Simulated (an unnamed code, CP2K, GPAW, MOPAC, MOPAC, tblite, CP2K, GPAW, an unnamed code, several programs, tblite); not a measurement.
# CuCl: cheap methods against density-functional theory

Aim: run CuCl through methods of unlike cost and see what each gets.

Program: MOPAC, tblite, CP2K, GPAW, the unnamed code (versions at each run). Level of theory: no spin polarisation, static lattice; gaps from single points on the cell relaxed beforehand with r²SCAN. These are calculated values, not measurements.

## Step 1: The structure to begin with

The structure is hexagonal, space group P6_3mc (No. 186). The conventional cell has a = 3.764 Å, b = 3.764 Å, c = 6.267 Å, α = 90.00°, β = 90.00°, γ = 120.00°. Cu (site symmetry 3m) has 4 Cl at 2.30 to 2.33 Å as nearest neighbours. Around Cl (site symmetry 3m) lie 4 Cu at 2.30 to 2.33 Å.

Coordinates:

```cif
data_structure
_symmetry_space_group_name_H-M 'P6_3mc'
_symmetry_Int_Tables_number 186
_cell_length_a 3.7637
_cell_length_b 3.7637
_cell_length_c 6.2672
_cell_angle_alpha 90.000
_cell_angle_beta 90.000
_cell_angle_gamma 120.000
_cell_volume 76.88
loop_
_atom_site_label
_atom_site_type_symbol
_atom_site_symmetry_multiplicity
_atom_site_Wyckoff_symbol
_atom_site_fract_x
_atom_site_fract_y
_atom_site_fract_z
_atom_site_occupancy
Cu1 Cu 2 b 0.33333 0.66667 0.00904 1
Cl1 Cl 2 b 0.33333 0.66667 0.37596 1
```

## Step 2: PM6 (semi-empirical, MOPAC 23.2.5)

The gap of PM6 and PM7 is a difference of Hartree-Fock-like orbital energies, with no screening; it often comes out too large, and it hangs on the parameters.

run.mop reads:

```
PM6 1SCF GRADIENTS AUX(PRECISION=6) THREADS=1
crystal as a cluster of 3x3x2 conventional cells

Cu 0.000000 1 2.172962 1 0.056661 1
Cu 1.881840 1 1.086481 1 3.190244 1
Cl 0.000000 1 2.172962 1 2.356197 1
Cl 1.881840 1 1.086481 1 5.489780 1
Cu 0.000000 1 2.172962 1 6.323826 1
Cu 1.881840 1 1.086481 1 9.457408 1
Cl 0.000000 1 2.172962 1 8.623362 1
Cl 1.881840 1 1.086481 1 11.756944 1
Cu -1.881840 1 5.432404 1 0.056661 1
Cu 0.000000 1 4.345923 1 3.190244 1
Cl -1.881840 1 5.432404 1 2.356197 1
Cl 0.000000 1 4.345923 1 5.489780 1
Cu -1.881840 1 5.432404 1 6.323826 1
Cu 0.000000 1 4.345923 1 9.457408 1
Cl -1.881840 1 5.432404 1 8.623362 1
Cl 0.000000 1 4.345923 1 11.756944 1
Cu -3.763680 1 8.691846 1 0.056661 1
Cu -1.881840 1 7.605366 1 3.190244 1
Cl -3.763680 1 8.691846 1 2.356197 1
Cl -1.881840 1 7.605366 1 5.489780 1
Cu -3.763680 1 8.691846 1 6.323826 1
Cu -1.881840 1 7.605366 1 9.457408 1
Cl -3.763680 1 8.691846 1 8.623362 1
Cl -1.881840 1 7.605366 1 11.756944 1
Cu 3.763680 1 2.172962 1 0.056661 1
Cu 5.645520 1 1.086481 1 3.190244 1
Cl 3.763680 1 2.172962 1 2.356197 1
Cl 5.645520 1 1.086481 1 5.489780 1
Cu 3.763680 1 2.172962 1 6.323826 1
Cu 5.645520 1 1.086481 1 9.457408 1
Cl 3.763680 1 2.172962 1 8.623362 1
Cl 5.645520 1 1.086481 1 11.756944 1
Cu 1.881840 1 5.432404 1 0.056661 1
Cu 3.763680 1 4.345923 1 3.190244 1
Cl 1.881840 1 5.432404 1 2.356197 1
Cl 3.763680 1 4.345923 1 5.489780 1
Cu 1.881840 1 5.432404 1 6.323826 1
Cu 3.763680 1 4.345923 1 9.457408 1
Cl 1.881840 1 5.432404 1 8.623362 1
Cl 3.763680 1 4.345923 1 11.756944 1
Cu 0.000000 1 8.691846 1 0.056661 1
Cu 1.881840 1 7.605366 1 3.190244 1
Cl 0.000000 1 8.691846 1 2.356197 1
Cl 1.881840 1 7.605366 1 5.489780 1
Cu 0.000000 1 8.691846 1 6.323826 1
Cu 1.881840 1 7.605366 1 9.457408 1
Cl 0.000000 1 8.691846 1 8.623362 1
Cl 1.881840 1 7.605366 1 11.756944 1
Cu 7.527360 1 2.172962 1 0.056661 1
Cu 9.409200 1 1.086481 1 3.190244 1
Cl 7.527360 1 2.172962 1 2.356197 1
Cl 9.409200 1 1.086481 1 5.489780 1
Cu 7.527360 1 2.172962 1 6.323826 1
Cu 9.409200 1 1.086481 1 9.457408 1
Cl 7.527360 1 2.172962 1 8.623362 1
Cl 9.409200 1 1.086481 1 11.756944 1
Cu 5.645520 1 5.432404 1 0.056661 1
Cu 7.527360 1 4.345923 1 3.190244 1
Cl 5.645520 1 5.432404 1 2.356197 1
Cl 7.527360 1 4.345923 1 5.489780 1
Cu 5.645520 1 5.432404 1 6.323826 1
Cu 7.527360 1 4.345923 1 9.457408 1
Cl 5.645520 1 5.432404 1 8.623362 1
Cl 7.527360 1 4.345923 1 11.756944 1
Cu 3.763680 1 8.691846 1 0.056661 1
Cu 5.645520 1 7.605366 1 3.190244 1
Cl 3.763680 1 8.691846 1 2.356197 1
Cl 5.645520 1 7.605366 1 5.489780 1
Cu 3.763680 1 8.691846 1 6.323826 1
Cu 5.645520 1 7.605366 1 9.457408 1
Cl 3.763680 1 8.691846 1 8.623362 1
Cl 5.645520 1 7.605366 1 11.756944 1
Tv 11.291040 1 0.000000 1 0.000000 1
Tv -5.645520 1 9.778327 1 0.000000 1
Tv 0.000000 1 0.000000 1 12.534329 1
```

Run with:

```sh
> mopac run.mop
```

Standard output, cut to the lines that bear on the results:

```text
[...]
           Empirical Formula: Cu36 Cl36  =    72 atoms
[...]
     SCF FIELD WAS ACHIEVED
[...]
                                                       MOPAC v23.2.5 Linux
          FINAL HEAT OF FORMATION =       -899.99853 KCAL/MOL =   -3765.59386 KJ/MOL
          H.o.F. per unit cell    =        -24.99996 KCAL, for 36 unit cells, unit cell = Cu1 Cl1
          GRADIENT NORM           =        295.36766          =       34.80941 PER ATOM
          IONIZATION POTENTIAL    =          7.772755 EV
          HOMO LUMO ENERGIES (EV) =         -7.773 -4.756
          NO. OF FILLED LEVELS    =        324
          MOLECULAR WEIGHT        =       3563.9640         POINT GROUP:  Cs
          VOLUME OF UNIT CELL     =       1383.884 CUBIC ANGSTROMS
          DENSITY                 =          4.276 GRAMS/CC
                              A   =         11.291 ANGSTROMS
                              B   =         11.291 ANGSTROMS
                              C   =         12.534 ANGSTROMS
[...]
                             CARTESIAN COORDINATES
   1   Cu        0.000000000     2.172962000     0.056661000
   2   Cu        1.881840000     1.086481000     3.190244000
   3   Cl        0.000000000     2.172962000     2.356197000
   4   Cl        1.881840000     1.086481000     5.489780000
   5   Cu        0.000000000     2.172962000     6.323826000
   6   Cu        1.881840000     1.086481000     9.457408000
   7   Cl        0.000000000     2.172962000     8.623362000
   8   Cl        1.881840000     1.086481000    11.756944000
   9   Cu       -1.881840000     5.432404000     0.056661000
  10   Cu        0.000000000     4.345923000     3.190244000
  11   Cl       -1.881840000     5.432404000     2.356197000
  12   Cl        0.000000000     4.345923000     5.489780000
  13   Cu       -1.881840000     5.432404000     6.323826000
[...]
              NET ATOMIC CHARGES AND DIPOLE CONTRIBUTIONS
  ATOM NO.   TYPE          CHARGE      No. of ELECS.   s-Pop       p-Pop       d-Pop
    1         Cu           0.418317       10.5817     0.62103     0.00062     9.96003
    2         Cu           0.418323       10.5817     0.62103     0.00062     9.96003
    3         Cl          -0.418312        7.4183     1.98853     5.42461     0.00517
    4         Cl          -0.418319        7.4183     1.98853     5.42462     0.00517
    5         Cu           0.418320       10.5817     0.62104     0.00062     9.96003
    6         Cu           0.418314       10.5817     0.62104     0.00062     9.96003
    7         Cl          -0.418320        7.4183     1.98853     5.42462     0.00517
    8         Cl          -0.418319        7.4183     1.98853     5.42462     0.00517
    9         Cu           0.418327       10.5817     0.62103     0.00062     9.96003
   10         Cu           0.418318       10.5817     0.62104     0.00062     9.96003
   11         Cl          -0.418308        7.4183     1.98853     5.42461     0.00517
   12         Cl          -0.418323        7.4183     1.98853     5.42462     0.00517
[...]
 * JOB ENDED NORMALLY *
[...]
```

Hardware: 1 thread of Arm Neoverse V2, shared host.

Gap 3.02 eV. The 72 atoms of the cluster fold only a few k-points onto the zone centre, so gap and energy may not be converged in the cluster's size.

## Step 3: PM7 (semi-empirical, MOPAC 23.2.5)

run.mop reads:

```
PM7 1SCF GRADIENTS AUX(PRECISION=6) THREADS=1
crystal as a cluster of 3x3x2 conventional cells

Cu 0.000000 1 2.172962 1 0.056661 1
Cu 1.881840 1 1.086481 1 3.190244 1
Cl 0.000000 1 2.172962 1 2.356197 1
Cl 1.881840 1 1.086481 1 5.489780 1
Cu 0.000000 1 2.172962 1 6.323826 1
Cu 1.881840 1 1.086481 1 9.457408 1
Cl 0.000000 1 2.172962 1 8.623362 1
Cl 1.881840 1 1.086481 1 11.756944 1
Cu -1.881840 1 5.432404 1 0.056661 1
Cu 0.000000 1 4.345923 1 3.190244 1
Cl -1.881840 1 5.432404 1 2.356197 1
Cl 0.000000 1 4.345923 1 5.489780 1
Cu -1.881840 1 5.432404 1 6.323826 1
Cu 0.000000 1 4.345923 1 9.457408 1
Cl -1.881840 1 5.432404 1 8.623362 1
Cl 0.000000 1 4.345923 1 11.756944 1
Cu -3.763680 1 8.691846 1 0.056661 1
Cu -1.881840 1 7.605366 1 3.190244 1
Cl -3.763680 1 8.691846 1 2.356197 1
Cl -1.881840 1 7.605366 1 5.489780 1
Cu -3.763680 1 8.691846 1 6.323826 1
Cu -1.881840 1 7.605366 1 9.457408 1
Cl -3.763680 1 8.691846 1 8.623362 1
Cl -1.881840 1 7.605366 1 11.756944 1
Cu 3.763680 1 2.172962 1 0.056661 1
Cu 5.645520 1 1.086481 1 3.190244 1
Cl 3.763680 1 2.172962 1 2.356197 1
Cl 5.645520 1 1.086481 1 5.489780 1
Cu 3.763680 1 2.172962 1 6.323826 1
Cu 5.645520 1 1.086481 1 9.457408 1
Cl 3.763680 1 2.172962 1 8.623362 1
Cl 5.645520 1 1.086481 1 11.756944 1
Cu 1.881840 1 5.432404 1 0.056661 1
Cu 3.763680 1 4.345923 1 3.190244 1
Cl 1.881840 1 5.432404 1 2.356197 1
Cl 3.763680 1 4.345923 1 5.489780 1
Cu 1.881840 1 5.432404 1 6.323826 1
Cu 3.763680 1 4.345923 1 9.457408 1
Cl 1.881840 1 5.432404 1 8.623362 1
Cl 3.763680 1 4.345923 1 11.756944 1
Cu 0.000000 1 8.691846 1 0.056661 1
Cu 1.881840 1 7.605366 1 3.190244 1
Cl 0.000000 1 8.691846 1 2.356197 1
Cl 1.881840 1 7.605366 1 5.489780 1
Cu 0.000000 1 8.691846 1 6.323826 1
Cu 1.881840 1 7.605366 1 9.457408 1
Cl 0.000000 1 8.691846 1 8.623362 1
Cl 1.881840 1 7.605366 1 11.756944 1
Cu 7.527360 1 2.172962 1 0.056661 1
Cu 9.409200 1 1.086481 1 3.190244 1
Cl 7.527360 1 2.172962 1 2.356197 1
Cl 9.409200 1 1.086481 1 5.489780 1
Cu 7.527360 1 2.172962 1 6.323826 1
Cu 9.409200 1 1.086481 1 9.457408 1
Cl 7.527360 1 2.172962 1 8.623362 1
Cl 9.409200 1 1.086481 1 11.756944 1
Cu 5.645520 1 5.432404 1 0.056661 1
Cu 7.527360 1 4.345923 1 3.190244 1
Cl 5.645520 1 5.432404 1 2.356197 1
Cl 7.527360 1 4.345923 1 5.489780 1
Cu 5.645520 1 5.432404 1 6.323826 1
Cu 7.527360 1 4.345923 1 9.457408 1
Cl 5.645520 1 5.432404 1 8.623362 1
Cl 7.527360 1 4.345923 1 11.756944 1
Cu 3.763680 1 8.691846 1 0.056661 1
Cu 5.645520 1 7.605366 1 3.190244 1
Cl 3.763680 1 8.691846 1 2.356197 1
Cl 5.645520 1 7.605366 1 5.489780 1
Cu 3.763680 1 8.691846 1 6.323826 1
Cu 5.645520 1 7.605366 1 9.457408 1
Cl 3.763680 1 8.691846 1 8.623362 1
Cl 5.645520 1 7.605366 1 11.756944 1
Tv 11.291040 1 0.000000 1 0.000000 1
Tv -5.645520 1 9.778327 1 0.000000 1
Tv 0.000000 1 0.000000 1 12.534329 1
```

Run with:

```sh
> mopac run.mop
```

Standard output, cut to the lines that bear on the results:

```text
[...]
           Empirical Formula: Cu36 Cl36  =    72 atoms
[...]
     SCF FIELD WAS ACHIEVED
[...]
                                                       MOPAC v23.2.5 Linux
          FINAL HEAT OF FORMATION =         12.01444 KCAL/MOL =      50.26842 KJ/MOL
          H.o.F. per unit cell    =          0.33373 KCAL, for 36 unit cells, unit cell = Cu1 Cl1
          GRADIENT NORM           =         53.83372          =       6.34436 PER ATOM
          IONIZATION POTENTIAL    =          7.339903 EV
          HOMO LUMO ENERGIES (EV) =         -7.340 -5.848
          NO. OF FILLED LEVELS    =        324
          MOLECULAR WEIGHT        =       3563.9640         POINT GROUP:  Cs
          VOLUME OF UNIT CELL     =       1383.884 CUBIC ANGSTROMS
          DENSITY                 =          4.276 GRAMS/CC
                              A   =         11.291 ANGSTROMS
                              B   =         11.291 ANGSTROMS
                              C   =         12.534 ANGSTROMS
[...]
              NET ATOMIC CHARGES AND DIPOLE CONTRIBUTIONS
  ATOM NO.   TYPE          CHARGE      No. of ELECS.   s-Pop       p-Pop       d-Pop
    1         Cu           0.583266       10.4167     0.42333     0.04884     9.94456
    2         Cu           0.583268       10.4167     0.42333     0.04884     9.94456
    3         Cl          -0.583267        7.5833     1.96467     5.61340     0.00520
    4         Cl          -0.583269        7.5833     1.96467     5.61340     0.00520
    5         Cu           0.583268       10.4167     0.42333     0.04884     9.94456
    6         Cu           0.583265       10.4167     0.42333     0.04884     9.94456
    7         Cl          -0.583267        7.5833     1.96467     5.61339     0.00520
    8         Cl          -0.583268        7.5833     1.96467     5.61340     0.00520
    9         Cu           0.583266       10.4167     0.42333     0.04884     9.94456
   10         Cu           0.583269       10.4167     0.42333     0.04884     9.94456
   11         Cl          -0.583267        7.5833     1.96467     5.61339     0.00520
   12         Cl          -0.583268        7.5833     1.96467     5.61340     0.00520
[...]
 * JOB ENDED NORMALLY *
[...]
```

Gap 1.49 eV. The 72 atoms of the cluster fold only a few k-points onto the zone centre, so gap and energy may not be converged in the cluster's size.

Further single points at scaled volumes (the reference cell, shape and fractional coordinates held; logs not shown):

```
volume (Å³/atom)  energy (meV/atom, from the lowest)
           16.91                                62.7
           18.07                                25.2
           19.22                                 5.4
           20.37                                 0.0
           21.53                                 2.6
```

A third-order Birch-Murnaghan fit gives V₀ = 20.51 Å³ an atom and B₀ = 21 GPa, with shape and fractional coordinates held.

## Step 4: PBE/single-zeta (small basis, GPAW 26.7.0)

A small atomic basis brings errors of its own in gap and pressure, and the grid adds noise to the pressure.

run.py reads:

```python
import json
from ase import Atoms
from gpaw import GPAW, PW, FermiDirac

atoms = Atoms(['Cu', 'Cu', 'Cl', 'Cl'],
              cell=[[3.76368, 0.0, -0.0], [-1.88184, 3.259442, -0.0], [0.0, -0.0, 6.267165]],
              scaled_positions=[[0.333333, 0.666667, 0.009041], [0.666667, 0.333333, 0.509041], [0.333333, 0.666667, 0.375959], [0.666667, 0.333333, 0.875959]],
              pbc=True)
calc = GPAW(mode='lcao', basis='sz(dzp)', h=0.2, xc='PBE', kpts={'size': (6, 6, 4), 'gamma': True},
            occupations=FermiDirac(0.02), maxiter=100, legacy_gpaw=True, txt='gpaw.txt')
atoms.calc = calc
res = {'energy': atoms.get_potential_energy(force_consistent=True)}
res['electrons'] = calc.get_number_of_electrons()
res['k'] = calc.get_ibz_k_points().tolist()
res['levels'] = [calc.get_eigenvalues(kpt=i).tolist() for i in range(len(res['k']))]
points = [[0.0, 0.0, 0.0], [0.5, 0.0, 0.0], [0.333333, 0.333333, 0.0], [0.0, 0.0, 0.5], [0.5, 0.0, 0.5], [0.333333, 0.333333, 0.5]]
bands = calc.fixed_density(kpts=points, symmetry='off', txt='bands.txt')
res['points'] = [bands.get_eigenvalues(kpt=i).tolist() for i in range(len(points))]
json.dump(res, open('results.json', 'w'))
print('free energy (eV):', round(res['energy'], 5))
```

Run with:

```sh
> python run.py
```

Standard output, cut to the lines that bear on the results:

```text
[...]
    cutoffs:
[...]
  Total Charge: 0.000000
[...]
Number of atoms: 4
[...]
Number of bands in calculation: 20
Number of valence electrons: 36
[...]
iter:   1    -6.572316        c
[...]
iter:   8    -5.812596c       c -4.80c
Converged after 8 iterations.
Dipole moment: (0.225060, 0.389815, 0.969384) |e|*Ang
Energy contributions relative to reference atoms: (reference = -115152.802474)
Kinetic:       +226.283230
Potential:     -198.262184
External:        +0.000000
XC:             -34.370824
Entropy (-ST):   -0.002475
Local:           +0.538421
SIC:             +0.000000
--------------------------
Free energy:     -5.813834
Extrapolated:    -5.812596
[...]
 Kpt  Band  Eigenvalues  Occupancy
  0    16      7.72458    0.58492
  0    17      7.73487    0.39620
  0    18      7.73568    0.38353
  0    19     10.04515    0.00000
  1    16      7.65713    1.84672
  1    17      7.65796    1.84077
  1    18      7.70920    0.94275
  1    19      9.43894    0.00000
Fermi level: 7.70691
No gap
No difference between direct/indirect transitions
free energy (eV): -5.81383
```

Run time: 9.9 s. Hardware: 1 thread of Arm Neoverse V2, shared host; peak memory 0.16 GiB.

No gap.

## Step 5: PBE/SZV (small basis, CP2K 2026.2)

run.inp reads:

```
&GLOBAL
 PROJECT run
 RUN_TYPE ENERGY_FORCE
 PRINT_LEVEL LOW
&END GLOBAL
&FORCE_EVAL
 METHOD QS
 STRESS_TENSOR ANALYTICAL
 &DFT
  BASIS_SET_FILE_NAME BASIS_MOLOPT
  POTENTIAL_FILE_NAME GTH_POTENTIALS
  &QS
   EXTRAPOLATION USE_GUESS
  &END QS
  &MGRID
   CUTOFF 500
   REL_CUTOFF 50
  &END MGRID
  &XC
   &XC_FUNCTIONAL PBE
   &END XC_FUNCTIONAL
  &END XC
  &KPOINTS
   SCHEME MONKHORST-PACK 5 5 5
   SYMMETRY F
   FULL_GRID F
  &END KPOINTS
  &SCF
   ADDED_MOS 10
   EPS_SCF 1e-6
   MAX_SCF 80
   &DIAGONALIZATION
   &END DIAGONALIZATION
   &MIXING
    METHOD BROYDEN_MIXING
    ALPHA 0.3
   &END MIXING
   &SMEAR
    METHOD FERMI_DIRAC
    ELECTRONIC_TEMPERATURE [K] 232
   &END SMEAR
   &PRINT
    &ITERATION_INFO
    &END ITERATION_INFO
   &END PRINT
  &END SCF
  &PRINT
   &BAND_STRUCTURE
    FILE_NAME bands.bs
    ADDED_MOS 6
    &KPOINT_SET
     UNITS B_VECTOR
     SPECIAL_POINT 0.00000000 0.00000000 0.00000000
     NPOINTS 0
    &END KPOINT_SET
    &KPOINT_SET
     UNITS B_VECTOR
     SPECIAL_POINT 0.50000000 0.00000000 0.00000000
     NPOINTS 0
    &END KPOINT_SET
    &KPOINT_SET
     UNITS B_VECTOR
     SPECIAL_POINT 0.33333333 0.33333333 0.00000000
     NPOINTS 0
    &END KPOINT_SET
    &KPOINT_SET
     UNITS B_VECTOR
     SPECIAL_POINT 0.00000000 0.00000000 0.50000000
     NPOINTS 0
    &END KPOINT_SET
    &KPOINT_SET
     UNITS B_VECTOR
     SPECIAL_POINT 0.50000000 0.00000000 0.50000000
     NPOINTS 0
    &END KPOINT_SET
    &KPOINT_SET
     UNITS B_VECTOR
     SPECIAL_POINT 0.33333333 0.33333333 0.50000000
     NPOINTS 0
    &END KPOINT_SET
    &KPOINT_SET
     UNITS B_VECTOR
     SPECIAL_POINT 0.25000000 0.00000000 0.00000000
     NPOINTS 0
    &END KPOINT_SET
    &KPOINT_SET
     UNITS B_VECTOR
     SPECIAL_POINT 0.00000000 0.25000000 0.00000000
     NPOINTS 0
    &END KPOINT_SET
    &KPOINT_SET
     UNITS B_VECTOR
     SPECIAL_POINT 0.00000000 0.00000000 0.25000000
     NPOINTS 0
    &END KPOINT_SET
    &KPOINT_SET
     UNITS B_VECTOR
     SPECIAL_POINT 0.25000000 0.25000000 0.00000000
     NPOINTS 0
    &END KPOINT_SET
    &KPOINT_SET
     UNITS B_VECTOR
     SPECIAL_POINT 0.25000000 0.00000000 0.25000000
     NPOINTS 0
    &END KPOINT_SET
    &KPOINT_SET
     UNITS B_VECTOR
     SPECIAL_POINT 0.00000000 0.25000000 0.25000000
     NPOINTS 0
    &END KPOINT_SET
    &KPOINT_SET
     UNITS B_VECTOR
     SPECIAL_POINT 0.25000000 0.25000000 0.25000000
     NPOINTS 0
    &END KPOINT_SET
   &END BAND_STRUCTURE
  &END PRINT
 &END DFT
 &SUBSYS
  &CELL
   A 3.76367988 0.00000000 0.00000000
   B -1.88183994 3.25944239 0.00000000
   C 0.00000000 -0.00000000 6.26716468
  &END CELL
  &COORD
   SCALED
   Cu 0.33333333 0.66666667 0.00904096
   Cu 0.66666667 0.33333333 0.50904096
   Cl 0.33333333 0.66666667 0.37595904
   Cl 0.66666667 0.33333333 0.87595904
  &END COORD
  &KIND Cu
   BASIS_SET SZV-MOLOPT-SR-GTH
   POTENTIAL GTH-PBE
  &END KIND
  &KIND Cl
   BASIS_SET SZV-MOLOPT-SR-GTH
   POTENTIAL GTH-PBE
  &END KIND
 &END SUBSYS
 &PRINT
  &STRESS_TENSOR
  &END STRESS_TENSOR
  &FORCES
  &END FORCES
 &END PRINT
&END FORCE_EVAL
```

Run with:

```sh
> cp2k.psmp -i run.inp
```

Standard output, cut to the lines that bear on the results:

```text
[...]
 CP2K| version string:                                       CP2K version 2026.2
[...]
                             - Atoms:                                          4
[...]
                             - Spherical basis functions:                     26
[...]
 Number of electrons:                                                         36
[...]
     1 NoMix/Diag. 0.30E+00     0.74815796      -126.2501115067 -1.26E+02
[...]
    10 Broy./Diag. 0.30E+00     0.00000060      -126.1634517215  3.88E-05
  *** SCF run converged in    10 steps ***
[...]
  Overlap energy of the core charge distribution:               0.00000000864363
  Self energy of the core charge distribution:               -196.23308202733284
  Core Hamiltonian energy:                                     60.44154988114132
  Hartree energy:                                              31.36031198770960
  Exchange-correlation energy:                                -21.73220569305994
  Electronic entropic energy:                                  -0.00002587835808
  Fermi energy:                                                 0.19696094985172
  Total energy:                                              -126.16345172152781
  Total energy (extrapolated to T->0):                       -126.16343878234876
[...]
 ENERGY| Total FORCE_EVAL ( QS ) energy [hartree]           -126.163454742285921
 FORCES| Atomic forces [hartree/bohr]
 FORCES|   Atom     x               y               z               |f|
 FORCES|      1 -7.39147883E-08  4.61014223E-08  2.37487012E-04   2.37487028E-04
 FORCES|      2  7.39147926E-08 -4.93259028E-08  2.37487758E-04   2.37487774E-04
 FORCES|      3 -9.13174506E-08  5.76766920E-08 -1.18732109E-03   1.18732109E-03
 FORCES|      4  9.13173728E-08 -5.44518914E-08 -1.18731914E-03   1.18731914E-03
 FORCES| Sum    -7.34523399E-14  3.20077029E-13 -1.89966546E-03
 FORCES| Total atomic force                                       1.89966546E-03
[...]
```

No gap; pressure 13.7 GPa.

Further single points at scaled volumes (the reference cell, shape and fractional coordinates held; logs not shown):

```
volume (Å³/atom)  energy (meV/atom, from the lowest)
           16.91                               427.5
           18.07                               250.6
           19.22                               129.3
           20.37                                49.2
           21.53                                 0.0
```

The lowest point lies at the end of the range, so no fit is made.

(Continued in part 2 of 2.)
